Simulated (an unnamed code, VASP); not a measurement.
**BaO: VASP beside the unnamed code**

```
Ba O
1.0
     3.81863    0.00000    0.00000
    -1.90932    3.30703    0.00000
     0.00000    0.00000    6.65420
Ba O
2 2
Direct
  0.33333 0.66667 0.25000
  0.66667 0.33333 0.75000
  0.00000 0.00000 0.50000
  0.00000 0.00000 0.00000
```

The cell comes from a database or a generator and needn't be the stable form of this composition.

Alike in both runs: task relaxation of cell and atoms; functional PBEsol; k mesh 9 × 9 × 4; occupations gaussian, width 0.02 eV; no spin polarisation.

|  | VASP | unnamed code |
| --- | --- | --- |
| version | VASP 6.6.1 | unnamed code |
| potentials or method | VASP PAW PBE potentials, release 64 (Ba_sv, O) | scalar-relativistic, plane waves, PAW |
| plane-wave cutoff (eV) | 600 | 420 |
| valence electrons in the cell | 32 | 32 |

```tsv
	VASP	unnamed code	unnamed code less VASP
gap on the k mesh at the Fermi level, each at its own relaxed structure (eV)	2.34	2.48	+0.144
relaxed volume (Å³/atom)	20.39	19.87	-0.518
relaxed cell length with the largest relative difference (Å)	3.782	3.746	-0.0357
energy change over the relaxation (meV/atom)	-4	-14	-9.8
```

Caveats: the PAW data sets were made with another functional, which shifts forces and pressure a little (VASP); spin-orbit coupling is left out, which moves the levels of the heavy elements; an odd mesh through Γ misses points on the zone boundary, where band edges often lie. As with any semilocal functional, this PBEsol gap is likely too small.

Time and hardware:

- unnamed code: 18 s of wall time on 2 threads (processor not recorded), started by `dft run input.yaml --threads 2 --pin off --max-ram 5120MiB --backend cpu --events-out ev --progress --plain --runs-dir out`.

Each run was timed once on a shared host, so it is rough. The unnamed code's time covers its whole relaxation, of 9 steps. The unnamed code was a development build. These times show the scale of the cost.
